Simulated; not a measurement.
# Li3As: ab initio molecular dynamics

Aim: for Li3As, follow short trajectories in a supercell.

Program: an electronic-structure code. Level of theory: DFT PBE, scalar-relativistic, plane waves, PAW. These are calculated values, not measurements.

## Step 1: The system as given

It takes space group P6_3/mmc (No. 194, hexagonal). The conventional cell has a = 4.387 Å, b = 4.387 Å, c = 7.810 Å, α = 90.00°, β = 90.00°, γ = 120.00°. Li (site symmetry -6m2) has 3 As at 2.53 Å and 6 Li at 2.80 Å as nearest neighbours. Li (site symmetry 3m) is surrounded by 4 Li at 2.39 to 2.80 Å and 4 As at 2.71 to 2.80 Å. As (site symmetry -6m2) is surrounded by 11 Li at 2.53 to 2.80 Å.

Structure file:

```
Li As
1.0
    -2.19350   -3.79925    0.00000
    -6.58050    3.79925    0.00000
     0.00000    0.00000   -7.81000
Li As
12 4
Cartesian
  -4.3870 0.0000 -5.8575
  0.0000 0.0000 -5.8575
  -4.3870 0.0000 -1.9525
  0.0000 0.0000 -1.9525
  -4.3870 2.5328 -3.1474
  -2.1935 -1.2664 -3.1474
  -2.1935 1.2664 -7.0524
  -6.5805 1.2664 -7.0524
  -4.3870 2.5328 -0.7576
  -2.1935 -1.2664 -0.7576
  -2.1935 1.2664 -4.6626
  -6.5805 1.2664 -4.6626
  -4.3870 2.5328 -5.8575
  -2.1935 -1.2664 -5.8575
  -2.1935 1.2664 -1.9525
  -6.5805 1.2664 -1.9525
```

The cell is taken as given, not relaxed at this level.

## Step 2: The perfect supercell on the trajectory's mesh

File input.yaml:

```yaml
crystal:
  lattice:
    - [-2.1934992539, -3.799252154, 0.0]
    - [-6.5804977615, 3.7992521541, 0.0]
    - [0.0, 0.0, -7.81]
  atoms:
    - { symbol: Li, position: [0.5, 0.5, 0.75] }
    - { symbol: Li, position: [0.0, 0.0, 0.75] }
    - { symbol: Li, position: [0.5, 0.5, 0.25] }
    - { symbol: Li, position: [0.0, 0.0, 0.25] }
    - { symbol: Li, position: [0.0, 0.6666666667, 0.403] }
    - { symbol: Li, position: [0.5, 0.1666666667, 0.403] }
    - { symbol: Li, position: [0.0, 0.3333333333, 0.903] }
    - { symbol: Li, position: [0.5, 0.8333333333, 0.903] }
    - { symbol: Li, position: [0.0, 0.6666666667, 0.097] }
    - { symbol: Li, position: [0.5, 0.1666666667, 0.097] }
    - { symbol: Li, position: [0.0, 0.3333333333, 0.597] }
    - { symbol: Li, position: [0.5, 0.8333333333, 0.597] }
    - { symbol: As, position: [0.0, 0.6666666667, 0.75] }
    - { symbol: As, position: [0.5, 0.1666666667, 0.75] }
    - { symbol: As, position: [0.0, 0.3333333333, 0.25] }
    - { symbol: As, position: [0.5, 0.8333333333, 0.25] }
  symmetry: { detect: false }
basis:
  ecutwfc: 420
kpoints:
  mp_grid: { grid: [2, 2, 2], shift: [0.5, 0.5, 0.5] }
hamiltonian:
  xc: pbe
scf:
  occupations: { method: gaussian, width: 0.1 }
output:
  forces: true
  stress: true
  eigenvalues: true
```

The run is started by

```bash
$ dft run input.yaml --threads 4 --pin off --max-ram 5120MiB --backend cpu --events-out ev --progress --plain --runs-dir out
```

Output, cut to the lines that bear on the results:

```text
Warning: RAYON_NUM_THREADS=4 ignored (pool sized by the plan → 4); use --threads N
[...]
Pseudopotentials: kind: paw
Pseudopotential: Li, paw, valence charge 3, recommended cutoff 420 eV (normal), Li.paw
Pseudopotential: As, paw, valence charge 15, recommended cutoff 420 eV (normal), As.paw
Functional definition: PBE
[...]
Crystal: 16 atoms, lattice volume = 260.343 Å³
Basis set: ecut = 420 eV, 5113 PW (Γ), exchange–correlation on 60×108×108 points (8 copies of the dense FFT grid, shifted against one another)
Bands: 64, of which v1, the nominal top of the filled ones, is band 48 counted from 1 (47 counted from 0)
Symmetry: 1 space group operations
k-points: 4 of 8 (time reversal used)
[...]
SCF iter   1: F=—  HF=-21892.713707 eV  |F-HF|=—  |Δ(HF+E_count)|=         —  Δρ=3.03e-3  dr2=4.25e-2  ethr=1.77e-3  ⟨swp⟩=8.5  Hψ=1228  notcnv=0  defer=5
[...]
SCF iter   7: F=-21892.707179 eV  HF=-21892.707179 eV  |F-HF|=4.04e-9  |Δ(HF+E_count)|=   7.25e-8  Δρ=1.33e-6  dr2=8.47e-9  ethr=1.04e-10  ⟨swp⟩=9.8  Hψ=826  notcnv=0
[...]
SCF converged after 7 iterations
Free energy (F): -21892.707179 eV
[...]
E sigma→0 (E₀):  -21892.707179 eV
Fermi energy:    4.766388 eV
[...]
--- Forces (eV/Å), atoms counted from 1 ---
  atom   1  Li     0.07044520    -0.04067196     0.00000115
  atom   2  Li     0.07044494    -0.04067189     0.00000114
  atom   3  Li    -0.07044761     0.04067351    -0.00000113
  atom   4  Li    -0.07044240     0.04067047    -0.00000112
  atom   5  Li     0.00631314    -0.00364492    -0.49133769
  atom   6  Li     0.00631140    -0.00364391    -0.49134009
  atom   7  Li    -0.00631304     0.00364486    -0.49133672
  atom   8  Li    -0.00631142     0.00364401    -0.49133785
[...]
--- Stress (GPa, compression-positive) ---
       -0.808438      -0.995173      -0.000000
       -0.995172      -1.957561       0.000000
       -0.000000       0.000000       0.887845
  P = ⅓ Tr σ = -0.6261 GPa (-6.261 kbar)
--- Band table (eV) ---
[...]
```

Wall time 2.4 s (4 threads of AMD EPYC 7R43 (Zen 3), shared host); peak memory 0.65 GiB.

## Step 3: Molecular dynamics, 2600 K

49 steps of 3 fs with no thermostat (constant energy), velocities drawn for 2600 K, at 1.10 times the reference volume.

input.yaml: that of step 2 with these lines changed.

```diff
@@ -2,5 +2,5 @@
   lattice:
-    - [-2.1934992539, -3.799252154, 0.0]
-    - [-6.5804977615, 3.7992521541, 0.0]
-    - [0.0, 0.0, -7.81]
+    - [-2.264305663, -3.9218924522, 0.0]
+    - [-6.792916989, 3.9218924522, 0.0]
+    - [0.0, 0.0, -8.0621077017]
   atoms:
@@ -22,3 +22,2 @@
     - { symbol: As, position: [0.5, 0.8333333333, 0.25] }
-  symmetry: { detect: false }
 basis:
@@ -30,3 +29,5 @@
 scf:
-  occupations: { method: gaussian, width: 0.1 }
+  occupations: { method: fermi_dirac, width: 0.2241 }
+  lower_state_search: "off"
+  convergence: { dr2_threshold: 1.0e-07 }
 output:
@@ -34,2 +35,8 @@
   stress: true
-  eigenvalues: true
+md:
+  timestep: 3.0
+  n_steps: 49
+  ensemble: nve
+  temperature: 2600.0
+  initial_velocities: maxwell_boltzmann
+  seed: 69389
```

The run is started by

```bash
$ dft run input.yaml --threads 4 --pin off --max-ram 5120MiB --backend cpu --events-out ev --progress --plain --runs-dir out
```

Output, cut to the lines that bear on the results:

```text
Warning: md: disabling space-group detection — thermal motion breaks the input geometry's symmetry, so no spatial operation reduces the k-mesh or symmetrises the density; time reversal is kept, so that k and −k are solved as one point where they differ and the mesh holds both, and exact [...]
Warning: output.stress: scf.convergence.dr2_threshold = 1e-7 eV (the SCF's general default) is looser than the 1.6e-9 eV advised for a printed stress (1e-10 eV for each atom of the cell: 16). What an SCF threshold leaves in a stress goes as its square root, and in the free energy as the [...]
Warning: RAYON_NUM_THREADS=4 ignored (pool sized by the plan → 4); use --threads N
band count auto-derived: 68 (N_el = 96.0; filled up to band 48; 64 by the electrons, moments and atoms)
[...]
[... 4 set-up lines as earlier in the session ...]
[...]
Crystal: 16 atoms, lattice volume = 286.378 Å³
Basis set: ecut = 420 eV, 5607 PW (Γ), exchange–correlation on 64×108×108 points (8 copies of the dense FFT grid, shifted against one another)
Bands: 68, of which v1, the nominal top of the filled ones, is band 48 counted from 1 (47 counted from 0)
[... 1 set-up line as earlier in the session ...]
k-points: 4 of 8 (time reversal used)
[...]
SCF iter   1: F=—  HF=-21892.386332 eV  |F-HF|=—  |Δ(HF+E_count)|=         —  Δρ=2.71e-3  dr2=3.94e-2  ethr=1.77e-3  ⟨swp⟩=15.8  Hψ=1729  notcnv=0
[...]
md step     0: t =     0.00 fs  T =  2600.0 K  F+E_penalty+E_count = -21892.38052156 eV  E_kin = 5.041140 eV  conserved = -21887.33938160 eV  P_inst = -1.2431 GPa  (7 SCF iters)
[...]
md step     3: t =     9.00 fs  T =  2305.3 K  F+E_penalty+E_count = -21891.80848179 eV  E_kin = 4.469661 eV  conserved = -21887.33882048 eV  P_inst = -0.6702 GPa  (7 SCF iters)
md step     4: t =    12.00 fs  T =  2020.6 K  F+E_penalty+E_count = -21891.25289465 eV  E_kin = 3.917818 eV  conserved = -21887.33507682 eV  P_inst = -0.2531 GPa  (7 SCF iters)
```

## Step 4: More of the same log: dynamics (nve) at 2600 K, volume x 1.1

The log, continued, cut to the lines that bear on the results:

```text
md step     5: t =    15.00 fs  T =  1686.4 K  F+E_penalty+E_count = -21890.59831325 eV  E_kin = 3.269858 eV  conserved = -21887.32845548 eV  P_inst = 0.2023 GPa  (5 SCF iters)
[...]
md step    16: t =    48.00 fs  T =  1306.9 K  F+E_penalty+E_count = -21889.86750198 eV  E_kin = 2.533990 eV  conserved = -21887.33351154 eV  P_inst = 0.2167 GPa  (5 SCF iters)
[...]
md step    27: t =    81.00 fs  T =  1341.5 K  F+E_penalty+E_count = -21889.93183227 eV  E_kin = 2.601041 eV  conserved = -21887.33079123 eV  P_inst = -0.1927 GPa  (4 SCF iters)
[...]
md step    38: t =   114.00 fs  T =  1164.6 K  F+E_penalty+E_count = -21889.58432596 eV  E_kin = 2.258022 eV  conserved = -21887.32630368 eV  P_inst = 0.2811 GPa  (4 SCF iters)
[...]
E sigma→0 (E₀):  -21889.391766 eV
Entropy (-TS):   -0.107391 eV (-6.712 meV/atom)
Fermi energy:    4.064524 eV
[...]
--- Forces (eV/Å), atoms counted from 1 ---
  atom   1  Li    -0.08325097    -0.22181931     0.06627195
  atom   2  Li    -0.52129429     0.15815123    -0.11705283
  atom   3  Li    -0.21292755     0.24479614    -0.31214636
  atom   4  Li     0.11300924     1.06805454     0.44003114
  atom   5  Li     0.49700485     0.35710680    -0.05893207
  atom   6  Li     0.11617241     0.23802206    -0.08792206
  atom   7  Li     0.01751256    -0.35748896     0.21772822
  atom   8  Li     0.38189698     0.34398946    -0.41935900
[...]
--- Stress (GPa, compression-positive) ---
        0.459801      -0.752877      -0.300901
       -0.752877      -0.657077       0.967331
       -0.300901       0.967331       0.200752
  P = ⅓ Tr σ = 0.0012 GPa (0.012 kbar)
--- MD trajectory: 49 steps, t = 0.0 → 147.0 fs ---
  final state: T = 1092.8 K   F+E_penalty+E_count = -21889.44546148 eV   E_kin = 2.118865 eV
  conserved energy: peak-to-peak 2.730e-2 eV (1.707e-3 eV/atom) over 147.0 fs
```

Wall time 1.7 min (4 threads of AMD EPYC 7R43 (Zen 3), shared host); peak memory 0.75 GiB.

## Step 5: Along the run

Every 2 steps (energy changes from step 0; pressure with its kinetic part):

```tsv
time (fs)	T (K)	potential (meV/atom)	conserved (meV/atom)	pressure (GPa)
0.0	2600	0.0	0.00	-1.2
6.0	2505	11.4	-0.05	-1.0
12.0	2021	70.5	0.27	-0.3
18.0	1358	151.7	1.19	0.6
24.0	958	200.6	1.66	1.1
30.0	1032	191.0	1.03	0.9
36.0	1309	156.8	0.37	0.5
42.0	1443	140.3	0.18	0.2
48.0	1307	157.1	0.37	0.2
54.0	992	195.7	0.86	0.4
60.0	746	226.0	1.30	0.6
66.0	775	222.3	1.15	0.4
72.0	1019	192.3	0.69	0.1
78.0	1261	162.8	0.52	-0.2
84.0	1392	147.0	0.58	-0.2
90.0	1420	143.7	0.69	0.0
96.0	1390	147.4	0.78	0.1
102.0	1339	153.6	0.80	0.2
108.0	1269	162.1	0.77	0.2
114.0	1165	174.8	0.82	0.3
120.0	1051	188.7	0.97	0.4
126.0	998	195.2	1.05	0.5
132.0	1039	190.0	0.91	0.6
138.0	1112	181.0	0.68	0.6
144.0	1119	180.1	0.68	0.8
```

Positions and forces at chosen times:

```xyz
16
Lattice="-2.264 -3.922 0.000 -6.793 3.922 0.000 0.000 0.000 -8.062" Properties=species:S:1:pos:R:3:forces:R:3 pbc="T T T" time_fs=99.0 T_K=1366
Li   -4.402    0.365   -6.541    0.048   -0.214   -0.145
Li   -0.377    0.093   -6.186    0.758   -0.437    0.094
Li   -4.557    0.115   -2.282    0.690   -0.502    0.445
Li   -0.013    0.303   -1.134    0.066   -0.201   -0.368
Li   -6.084    2.999   -3.804    0.385    0.522    0.252
Li   -2.124   -1.617   -3.237   -0.080    0.112    0.059
Li   -2.143    1.591   -6.867   -0.470   -0.087   -0.826
Li   -6.949    1.413   -7.807    0.150   -0.223    0.663
Li   -4.726    2.559   -0.985    0.760   -0.130   -0.102
Li   -2.642   -0.912   -0.268   -0.126   -0.080   -0.560
Li   -2.749    1.892   -4.480    0.131   -0.193    0.403
Li   -6.231    0.748   -4.575   -0.256   -0.247   -0.966
As   -4.328    2.902   -6.409   -1.042    0.008    0.638
As   -2.344   -1.396   -6.015    0.204    0.563    0.920
As   -2.211    1.244   -1.427   -0.367    0.563   -1.107
As   -6.760    1.013   -2.292   -0.852    0.547    0.599
16
Lattice="-2.264 -3.922 0.000 -6.793 3.922 0.000 0.000 0.000 -8.062" Properties=species:S:1:pos:R:3:forces:R:3 pbc="T T T" time_fs=147.0 T_K=1093
Li   -4.635    0.460   -6.718   -0.083   -0.222    0.066
Li    0.035   -0.044   -5.678   -0.521    0.158   -0.117
Li   -4.079   -0.024   -2.372   -0.213    0.245   -0.312
Li   -0.078   -0.625   -1.351    0.113    1.068    0.440
Li   -5.517    2.791   -3.579    0.497    0.357   -0.059
Li   -2.363   -2.205   -3.184    0.116    0.238   -0.088
Li   -2.233    1.528   -7.168    0.018   -0.357    0.218
Li   -7.463    1.218   -7.296    0.382    0.344   -0.419
Li   -3.736    2.752   -1.336   -0.929    0.229    0.533
Li   -2.872   -1.002   -0.260    0.650   -0.197   -0.108
Li   -2.116    2.100   -4.759   -0.545   -0.354    0.163
Li   -6.344    0.713   -4.621   -0.175    0.125   -0.685
As   -4.676    2.923   -6.451    0.888   -0.756    0.504
As   -2.128   -1.316   -5.727   -1.125    0.518   -0.394
As   -2.025    1.075   -1.586    0.148    0.527   -0.304
As   -6.962    1.256   -2.365    0.780   -1.924    0.563
```

## Step 6: Results

```
                                                 quantity                 value
               mean temperature, second half (2600 K run)  1208 K, spread 144 K
                  mean pressure, second half (2600 K run)               0.3 GPa
mean potential energy above the perfect cell (2600 K run)          190 meV/atom
       mean square move, first to last frame (2600 K run)   As 0.22, Li 0.61 Å²
      largest change of the conserved energy (2600 K run)         1.66 meV/atom
```

In words: Over the second half of the 2600 K run the temperature averages 1208 K, with a standard deviation of 144 K; without a thermostat part of the starting kinetic energy has gone into potential energy. The conserved energy moves by 1.66 meV/atom, 0.5 % of the kinetic energy at the starting temperature, which is small. Among the stored frames no atom gets farther than 1.6 Å from its first place (drift of the whole removed), against a shortest distance of 2.47 Å, so some atoms may be leaving their sites. The time step is on the long side for these atoms. The trajectories are far too short for converged averages.
